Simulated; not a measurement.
Calculated with an electronic-structure code: RbAlF₄, settings compared

Input:

```yaml
crystal:
  lattice:
    - [3.68243, 0.0, 0.0]
    - [0.0, 3.68243, 0.0]
    - [0.0, 0.0, 6.347174]
  atoms:
    - { symbol: Rb, position: [0.5, 0.5, 0.5] }
    - { symbol: Al, position: [0.0, 0.0, 0.0] }
    - { symbol: F, position: [0.5, 0.0, 0.0] }
    - { symbol: F, position: [0.0, 0.5, 0.0] }
    - { symbol: F, position: [0.0, 0.0, 0.277] }
    - { symbol: F, position: [0.0, 0.0, 0.723] }
  symmetry: { tolerance: 0.0003 }
kpoints:
  mp_grid: { grid: [5, 5, 3], shift: [0, 0, 0] }
magnetization:
  spin_polarized: false
scf:
  occupations: { method: fermi_dirac }
hamiltonian:
  pseudopotentials: { kind: paw }
  xc: r2scan
basis:
  ecutwfc: 500
output:
  forces: true
  stress: true
  eigenvalues: true
relax:
  max_steps: 40
  cell: {}
```

The command:

```bash
dft run input.yaml --threads 1 --pin off --max-ram 2560MiB --backend cpu --events-out ev --progress --plain --runs-dir out
```

Origin of the cell: a database entry, scaled a little.

The smearing width isn't typed, so it takes its default of 0.1 eV.

Output of this run (shortened):

```
Pseudopotentials: kind: paw
Pseudopotential: Rb, paw, valence charge 9, recommended cutoff 500 eV (meta_gga), Rb.paw
Pseudopotential: Al, paw, valence charge 3, recommended cutoff 500 eV (meta_gga), Al.paw
Pseudopotential: F, paw, valence charge 7, recommended cutoff 500 eV (meta_gga), F.paw
Functional definition: r2SCAN
  exchange = r2scan_x(k0 = k0, k1 = k1, a1 = a1)
  correlation = r2scan_c
Crystal: 6 atoms, lattice volume = 86.070 Å³
Basis set: ecut = 500 eV, 2167 PW (Γ), exchange–correlation on 108×108×192 points (64 copies of the dense FFT grid, shifted against one another)
Bands: 26, of which v1, the nominal top of the filled ones, is band 20 counted from 1 (19 counted from 0)
Symmetry: 16 space group operations
[… 11 lines left out …]
Initial density: superposition of atomic densities (neutral atoms: chi_scale 0, normalization atom), corrected by the library's trained network
Functional: x = r2scan, c = r2scan; τ floored in thin density (d = 2e-4 eV/Å³)
SCF iter   1: F=—  HF=-7067.577230 eV  Δρ=7.55e-3  dr2=4.25e-2  dr2_τ=1.76e-1
SCF iter   2: F=—  HF=-7067.714904 eV  Δρ=4.25e-3  dr2=4.24e-3  dr2_τ=1.44e-3  defer=20
SCF iter   3: F=—  HF=-7067.714386 eV  Δρ=1.53e-3  dr2=8.77e-4  dr2_τ=1.73e-4  defer=20
SCF iter   4: F=—  HF=-7067.714255 eV  Δρ=4.68e-4  dr2=9.54e-5  dr2_τ=1.20e-5  defer=20
SCF iter   5: F=—  HF=-7067.714230 eV  Δρ=9.39e-5  dr2=3.29e-6  dr2_τ=6.10e-7  defer=20
SCF iter   6: F=—  HF=-7067.714229 eV  Δρ=2.21e-5  dr2=2.31e-7  dr2_τ=3.76e-8  defer=20
SCF iter   7: F=-7067.714229 eV  HF=-7067.714229 eV  Δρ=4.99e-6  dr2=7.33e-9  dr2_τ=1.48e-9
relax step   1: F+E_penalty+E_count = -7067.714229 eV  Δ(F+E_penalty+E_count) = +0.000e0 eV  max|allowed force component| = 1.713e-1 eV/Å  Δτ_max = 0.0000 Å  P = -1.181 GPa  Ω = 86.070 Å³  (7 […]
relax step   2: F+E_penalty+E_count = -7067.723118 eV  Δ(F+E_penalty+E_count) = -8.888e-3 eV  max|allowed force component| = 9.676e-2 eV/Å  Δτ_max = 0.0485 Å  P = -0.136 GPa  Ω = 83.407 Å³  e […]
relax step   3: F+E_penalty+E_count = -7067.726814 eV  Δ(F+E_penalty+E_count) = -3.696e-3 eV  max|allowed force component| = 2.364e-2 eV/Å  Δτ_max = 0.0197 Å  P = -0.294 GPa  Ω = 84.154 Å³  e […]
relax step   4: F+E_penalty+E_count = -7067.727747 eV  Δ(F+E_penalty+E_count) = -9.330e-4 eV  max|allowed force component| = 2.535e-2 eV/Å  Δτ_max = 0.0016 Å  P = -0.077 GPa  Ω = 83.965 Å³  e […]
relax step   5: F+E_penalty+E_count = -7067.727691 eV  Δ(F+E_penalty+E_count) = +5.573e-5 eV  max|allowed force component| = 4.131e-2 eV/Å  Δτ_max = 0.0017 Å  P = -0.231 GPa  Ω = 84.026 Å³  e […]
relax step   6: F+E_penalty+E_count = -7067.727943 eV  Δ(F+E_penalty+E_count) = -1.958e-4 eV  max|allowed force component| = 3.071e-3 eV/Å  Δτ_max = 0.0009 Å  P = -0.035 GPa  Ω = 83.878 Å³  e […]
relax step   7: F+E_penalty+E_count = -7067.727984 eV  Δ(F+E_penalty+E_count) = -4.124e-5 eV  max|allowed force component| = 3.164e-5 eV/Å  Δτ_max = 0.0003 Å  P = +0.000 GPa  Ω = 83.847 Å³  e […]
relax step   8: F+E_penalty+E_count = -7067.726290 eV  Δ(F+E_penalty+E_count) = +1.694e-3 eV  max|allowed force component| = 3.053e-4 eV/Å  Δτ_max = 0.0000 Å  P = +0.018 GPa  Ω = 83.847 Å³  stress off target by 2.52e-2 GPa […]
SCF 8 converged in 6 iterations: F = -7067.726290 eV  dr2 = 1.49e-11
basis re-selected at this cell: Δ(F+E_penalty+E_count) = +1.694e-3 eV, ΔP = +0.018 GPa vs the last step (what re-selecting the basis moved, of the pressure what is left beyond the Pulay corre […]
SCF converged after 6 iterations
Free energy (F): -7067.726290 eV
Harris-Foulkes:  -7067.726290 eV  (|F-HF|=2.73e-12)
Internal energy: -7067.726290 eV  (E = F + TS)
E sigma→0 (E₀):  -7067.726290 eV
Fermi energy:    5.580848 eV
--- Per-component energies (eV) ---
  E_band       = -249.865892
  E_kinetic    = 1059.768282
  E_local      = -3040.334178  (includes V_loc(G=0)·N_el)
  E_nonlocal   = 471.746329
  E_hartree    = 1093.839322
  E_xc         = -482.327693
  E_vxc        = -652.809088  (∫ρ·V_xc dr)
  E_paw        = -3921.357257  (= ΣΔE_a)
  E_vpaw       = -320.217550  (= ΣTr[D̂ρ^β])
  E_aug_tail   = 0.004367  (compensation charges beyond the density's cutoff)
  E_vtau       = 44.297153  (kinetic-family band-sum trace: ∫τ·v_τ [+ j·A + Jᵃ·Aᵃ] dr)
  E_ewald      = -2248.732862
  E_core_change = -0.332602  (= ΣΔE_core)
  E_smearing   = -0.000000  (= −TS)
  Σ components = -7067.726290   (vs F -7067.726290, Δ=0.00e0)
--- Forces (eV/Å), atoms counted from 1 ---
  atom   1  Rb     0.000000     0.000000     0.000000
  atom   2  Al     0.000000     0.000000     0.000000
  atom   3  F      0.000000    -0.000000     0.000000
  atom   4  F      0.000000     0.000000     0.000000
  atom   5  F      0.000000     0.000000     0.000305
  atom   6  F      0.000000     0.000000    -0.000305
  max |Σ_I F_I| component: 0.0 eV/Å
--- Stress (GPa, compression-positive) ---
        0.014529       0.000000       0.000000
        0.000000       0.014529       0.000000
        0.000000       0.000000       0.025150
  P = ⅓ Tr σ = 0.0181 GPa (0.181 kbar)
--- Relaxed structure (7 steps of the walk, 6 accepted, 1 SCFs on fresh bases) ---
  F+E_penalty+E_count = -7067.726290 eV   max|allowed force component| = 3.053e-4 eV/Å   (the final SCF, on the basis selected at the relaxed cell)
  cell:  # Å, volume = 83.8467 Å³
    - [3.658125, 0.0, 0.0]
    - [0.0, 3.658125, 0.0]
    - [0.0, 0.0, 6.265691]
  atoms:
    - { symbol: Rb, position: [0.5, 0.5, 0.500000] }
    - { symbol: Al, position: [0.0, 0.0, 0.0] }
    - { symbol: F, position: [0.5, 0.0, 0.0] }
    - { symbol: F, position: [0.0, 0.5, 0.0] }
    - { symbol: F, position: [0.0, 0.0, 0.281368] }
    - { symbol: F, position: [0.0, 0.0, 0.718632] }
```

The same input was run again with these changes:

1. `scf.mixing.preconditioner` default → ldos; `scf.lower_state_search` default → "off"
2. `kpoints.mp_grid.grid` [5, 5, 3] → [4, 4, 2]; `scf.eigensolver.kind` default → davidson
3. `kpoints.mp_grid.shift` [0, 0, 0] → [0.5, 0.5, 0.5]; `accuracy` default → medium; `scf.occupations.method` fermi_dirac → tetrahedron
4. `hamiltonian.hubbard` default → { sites: [{ species: Rb, l: f, u_eff: 30.0 }] }; `scf.max_iter` default → 60

```
 run            end  SCF iterations  volume (Å³/atom)  max force component (eV/Å)  moment (μB)  ΔE(σ→0) (meV/atom)
base      converged              44             13.97                       0.000            –                   0
   1      converged              45             13.97                       0.000            –                0.00
   2      converged              44             13.97                       0.000            –                0.02
   3      converged              60             13.97                       0.000            –                0.00
   4  input refused               0                 –                           –            –                   –
```

Energies are compared only where functional, datasets, charge and starting cell are the same.

Caveats of the base run: the relaxation held the start's symmetry, so the end may be a saddle point.

Run 3: forces and stress under tetrahedra may miss the slope of the energy.

The base run ran for 45 s of wall time on 1 CPU thread(s) of a shared host, from the program's own first density.
